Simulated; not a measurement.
Sr3ZnPtO6: levels and charges under dearer methods

A database entry relaxed whole under r2SCAN at zero pressure (R-3c, No. 167):

```xyz
22
Lattice="4.8009 2.7718 3.7481 -4.8009 2.7718 3.7481 0.0000 -5.5436 3.7481" Properties=species:S:1:pos:R:3 pbc="T T T"
Sr   -1.3019    2.7718    6.5591
Sr   -1.7495   -2.5134    6.5591
Sr    3.0514   -0.2584    6.5591
Sr    1.3019   -2.7718    4.6851
Sr    1.7495    2.5134    4.6851
Sr   -3.0514    0.2584    4.6851
Zn    0.0000    0.0000    2.8111
Zn    0.0000    0.0000    8.4332
Pt    0.0000    0.0000    0.0000
Pt    0.0000    0.0000    5.6221
O    -0.9264   -4.2758    5.0290
O     4.1661    1.3356    5.0290
O    -3.2398    2.9401    5.0290
O     1.5611   -0.1684    4.3412
O    -0.9264   -1.2678    4.3412
O    -0.6348    1.4362    4.3412
O     0.9264    4.2758    6.2153
O    -4.1661   -1.3356    6.2153
O     3.2398   -2.9401    6.2153
O    -1.5611    0.1684    6.9030
O     0.9264    1.2678    6.9030
O     0.6348   -1.4362    6.9030
```

Its volume is 13.60 Å³ an atom, -0.4 % against the entry's 13.65, a measured cell (2001, 293 K).

Single points on this cell with plane-wave PAW DFT (r2SCAN 500 eV, hybrids 420 eV; fermi-dirac occupations of width 0.020 eV; no moments): r2SCAN on a 4×4×4 Γ-centred mesh; r2SCAN with spin-orbit coupling on a 2×2×2 Γ-centred mesh; HSE06 on a 2×2×2 Γ-centred mesh; PBE0 on a 2×2×2 Γ-centred mesh.

**Question.** How do gap, pressure and charges move from level to level?

**Answer.** The runs give:

```json
{"level": "r2SCAN", "gap (eV), or kind": "3.10", "pressure (GPa)": "0.0", "Bader charge of Sr (e)": "+1.60", "Bader charge of Zn (e)": "+1.26", "Bader charge of Pt (e)": "+1.45", "Bader charge of O (e)": "-1.25"}
{"level": "r2SCAN with spin-orbit coupling", "gap (eV), or kind": "3.01", "pressure (GPa)": "0.1", "Bader charge of Sr (e)": "+1.60", "Bader charge of Zn (e)": "+1.26", "Bader charge of Pt (e)": "+1.47", "Bader charge of O (e)": "-1.25"}
{"level": "HSE06", "gap (eV), or kind": "4.39", "pressure (GPa)": "-1.1", "Bader charge of Sr (e)": "+1.61", "Bader charge of Zn (e)": "+1.30", "Bader charge of Pt (e)": "+1.47", "Bader charge of O (e)": "-1.27"}
{"level": "PBE0", "gap (eV), or kind": "5.13", "pressure (GPa)": "-1.2", "Bader charge of Sr (e)": "+1.61", "Bader charge of Zn (e)": "+1.29", "Bader charge of Pt (e)": "+1.48", "Bader charge of O (e)": "-1.27"}
```

Under r2SCAN the gap is 3.10 eV, over mesh and band path. HSE06 moves it by +1.29 eV and PBE0 by +2.03 eV; PBE0 keeps its exact exchange at long range, which widens the gap over HSE06's by 0.74 eV on their common mesh. Spin-orbit coupling moves the r2SCAN gap by -0.09 eV.

Caveats: the relaxation kept the start's symmetry; HSE06 is read on its mesh and at the zone's corners, PBE0 on its mesh alone; hybrid pressures are good to a few tenths of a GPa; pressure is positive in compression.

Run times: 5 timed runs behind this (inputs of 22 atoms) needed 49 s to 6.1 min of wall time each (median 82 s), on 6 threads of Intel Xeon Platinum 8488C (Sapphire Rapids). Launch command: `dft run input.yaml --threads 6 --pin off --max-ram 14336MiB --backend cpu --events-out ev --progress --plain --runs-dir out`. The hosts were shared with other jobs. The program was a development build.
